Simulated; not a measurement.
A plane-wave DFT run (scalar-relativistic PAW potentials unless the input names others): input and command.

```yaml
crystal:
  lattice:
    - [2.1542594448, -6.0332414017, 0.0]
    - [2.1542594448, 6.0332414017, 0.0]
    - [0.0, 0.0, 4.4417485092]
  atoms:
    - { symbol: In, position: [0.3905762998, 0.6091331162, 0.7502890003] }
    - { symbol: In, position: [0.6093713813, 0.3907710496, 0.2502300266] }
    - { symbol: Cl, position: [0.846373231, 0.1535861323, 0.2496413337] }
    - { symbol: Cl, position: [0.1536790879, 0.8465097019, 0.7498396394] }
basis:
  ecutwfc: 420
kpoints:
  mp_grid: { grid: [6, 6, 6] }
hamiltonian:
  xc: pbe
  dispersion: d3bj
scf:
  occupations: { method: gaussian, width: 0.05 }
  max_iter: 100
output:
  forces: true
  eigenvalues: true
  stress: true
total_charge: -6
```

```bash
dft run input.yaml --threads 1 --pin off --max-ram 2560MiB --backend cpu --events-out ev --progress --plain --runs-dir out
```

Abridged log:
```
Pseudopotentials: kind: paw
Pseudopotential: In, paw, valence charge 13, recommended cutoff 420 eV (normal)
Pseudopotential: Cl, paw, valence charge 7, recommended cutoff 420 eV (normal)
Functional definition: PBE
Crystal: 4 atoms, lattice volume = 115.460 Å³
Basis set: ecut = 420 eV, 2253 PW (Γ), exchange–correlation on 90×90×60 points (8 copies of the dense FFT grid, shifted against one another)
Bands: 28, of which v1, the nominal top of the filled ones, is band 23 counted from 1 (22 counted from 0)
Symmetry: 1 space group operations
Space group: P1 (ITA 1), of the structure as read, at distance tolerance 4.9e-5 Å
k-points: 112 of 216 (time reversal used)
Initial density: superposition of atomic densities (neutral atoms scaled as one to the charged cell's electrons: chi_scale 0, normalization atom), corrected by the library's trained network
Initial wavefunctions: pseudopotential atomic-orbital guess
Functional: x = pbe(κ = 0.804, μ = 0.21951497), c = pbe(β = 0.06672455)
SCF iter   1: F=—  HF=-13362.196256 eV  |F-HF|=—  |Δ(HF+E_count)|=         —  Δρ=3.76e-1  dr2=1.76e2  ethr=1.77e-3  ⟨swp⟩=8.6  Hψ=18075  notcnv=0
SCF iter   2: F=—  HF=-13359.837524 eV  |F-HF|=—  |Δ(HF+E_count)|=    2.36e0  Δρ=3.40e-1  dr2=9.58e1  ethr=1.77e-3  ⟨swp⟩=5.7  Hψ=14546  notcnv=0  defer=52
SCF iter   3: F=—  HF=-13312.288818 eV  |F-HF|=—  |Δ(HF+E_count)|=    4.75e1  Δρ=6.06e-2  dr2=3.19e0  ethr=1.77e-3  ⟨swp⟩=5.7  Hψ=12542  notcnv=0  defer=50
SCF iter   4: F=—  HF=-13311.706671 eV  |F-HF|=—  |Δ(HF+E_count)|=   5.82e-1  Δρ=1.60e-2  dr2=4.97e-1  ethr=1.77e-3  ⟨swp⟩=3.3  Hψ=7570  notcnv=0  defer=47
SCF iter   5: F=—  HF=-13311.616050 eV  |F-HF|=—  |Δ(HF+E_count)|=   9.06e-2  Δρ=6.22e-3  dr2=5.61e-2  ethr=1.08e-3  ⟨swp⟩=3.2  Hψ=7392  notcnv=0  defer=53
SCF iter   6: F=—  HF=-13311.601487 eV  |F-HF|=—  |Δ(HF+E_count)|=   1.46e-2  Δρ=2.24e-3  dr2=6.28e-3  ethr=1.22e-4  ⟨swp⟩=2.1  Hψ=5953  notcnv=0  defer=55
SCF iter   7: F=—  HF=-13311.599970 eV  |F-HF|=—  |Δ(HF+E_count)|=   1.52e-3  Δρ=6.20e-4  dr2=5.34e-4  ethr=1.37e-5  ⟨swp⟩=2.0  Hψ=5430  notcnv=0  defer=53
SCF iter   8: F=—  HF=-13311.599833 eV  |F-HF|=—  |Δ(HF+E_count)|=   1.37e-4  Δρ=1.75e-4  dr2=7.53e-5  ethr=1.16e-6  ⟨swp⟩=2.0  Hψ=5429  notcnv=0  defer=53
SCF iter   9: F=—  HF=-13311.599804 eV  |F-HF|=—  |Δ(HF+E_count)|=   2.90e-5  Δρ=6.08e-5  dr2=1.15e-5  ethr=1.64e-7  ⟨swp⟩=3.0  Hψ=5565  notcnv=0  defer=53
SCF iter  10: F=—  HF=-13311.599801 eV  |F-HF|=—  |Δ(HF+E_count)|=   2.98e-6  Δρ=1.35e-5  dr2=2.28e-7  ethr=2.50e-8  ⟨swp⟩=2.0  Hψ=4192  notcnv=0  defer=53
SCF iter  11: F=—  HF=-13311.599801 eV  |F-HF|=—  |Δ(HF+E_count)|=   3.82e-8  Δρ=8.34e-6  dr2=1.06e-7  ethr=2.17e-10  ⟨swp⟩=9.2  Hψ=16685  notcnv=0
SCF iter  12: F=-13311.599801 eV  HF=-13311.599801 eV  |F-HF|=1.74e-9  |Δ(HF+E_count)|=   3.11e-8  Δρ=1.45e-6  dr2=1.77e-9  ethr=2.17e-10  ⟨swp⟩=4.0  Hψ=9917  notcnv=0
SCF 1 converged in 12 iterations: F = -13311.599801 eV  dr2 = 1.77e-9
SCF converged after 12 iterations
Free energy (F): -13311.599801 eV
Harris-Foulkes:  -13311.599801 eV  (|F-HF|=1.74e-9)
Internal energy: -13311.594236 eV  (E = F + TS)
E sigma→0 (E₀):  -13311.597019 eV
Entropy (-TS):   -0.005566 eV (-1.391 meV/atom)
Fermi energy:    8.499175 eV
  E_disp       = -0.921458  (pairwise vdW)
--- Forces (eV/Å), atoms counted from 1 ---
  atom   1  In     0.00153971    -2.56227673    -0.00881844
  atom   2  In    -0.00002272     2.56377889    -0.00433172
  atom   3  Cl    -0.00224933    -0.06614925     0.00714862
  atom   4  Cl     0.00073183     0.06464627     0.00600139
--- Stress (GPa, compression-positive) ---
        6.877807       0.006256      -0.000005
        0.006256       8.902659       0.005826
       -0.000005       0.005826      11.426005
  P = ⅓ Tr σ = 9.0688 GPa (90.688 kbar)
```

Problem. What is wrong with this input?

Solution. The fault is a net charge on a solid that should be neutral, 6 electrons a cell too many, offset by a uniform background, so that energy and pressure hang on that convention (total_charge: not typed → -6, the first being the value of the sound run). Setting it back cures it. The run converged all the same, with a total energy on another zero, pressure 9.07 GPa (with the neutralising background of the charged cell), largest force 2.564 eV/Å, no gap on the mesh, so convergence alone doesn't show that an input is right. A reference run on usual settings, whose relaxation ended at this geometry, converged, and the end of its own relaxation has pressure 0.00 GPa, largest force 0.002 eV/Å, gap on the mesh 1.09 eV.

The run took 70 s on 1 thread of Arm Neoverse V1, with other jobs on the host, peak memory 0.52 GiB.